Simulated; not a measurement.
# ZrIr: pressure against volume scale

Results calculated with an electronic-structure code, not measured. Periodic Kohn-Sham DFT of a crystal at fixed atoms, scaled to volume_scale times the given cell; pressure positive in compression, energy less spherical unpolarised free atoms, largest_vzz the field gradient of largest size among the nuclei.

The cell before it is scaled or strained (space group Pm-3m, No. 221):
```
CELL_PARAMETERS angstrom
3.31730 0.00000 0.00000
0.00000 3.31730 0.00000
0.00000 0.00000 3.31730
ATOMIC_POSITIONS crystal
Zr 0.50000 0.50000 0.50000
Ir 0.00000 0.00000 0.00000
```

Settings of every row: method frozen-core PAW; functional PBEsol; relativity scalar; k mesh 12x12x12; filling fermi-dirac; smearing width 0.05 eV; wave cutoff 420 eV; paw set soft_2.

Atom start moment: 0 on all atoms.

Limits: PAW files made with PBE; no spin-orbit coupling on heavy atoms; the cell comes from a prototype or a list of computed structures and needn't be the stable phase.

```csv
row,volume scale,V (Å³/atom),pressure (GPa)
1,0.96,17.522,-1.001
2,0.98,17.888,-4.995
3,1,18.253,-8.567
4,1.02,18.618,?
5,1.04,18.983,-14.613
```

Question: what pressure should row 4 give?

Worked fit of pressure. Take u = (V_r/V)^(2/3) − 1 with V_r = 18.071 Å³ an atom, which is twice the finite (Eulerian) strain; such expansions in the strain, on which the Birch-Murnaghan equation of state is built, carry the rest volume and the bulk modulus. The shown rows have u = 0.02078, 0.00681, -0.00666, -0.03229. Least squares give pressure = −6.8349 + 265.131 × u + 751.03 × u² GPa; a straight line predicts inner rows, each left out in turn, worse (root mean square 0.33 against 0.00095 GPa). All shown rows lie on it to the printed digit. The withheld row has u = -0.01968, so the fit gives −6.8349 + 265.131 × (-0.01968) + 751.03 × (-0.01968)² = -11.762 GPa.

The calculation gave -11.76 GPa. The fit lies 0.002 GPa (0.015 % of the column's range) below it; its largest miss of a shown row is 0.000 GPa.

Time and hardware: 5 timed runs behind this (inputs of 2 atoms) needed 3 to 12 s of wall time each (median 3.1 s), on one thread (processor not recorded). The program was a development build.
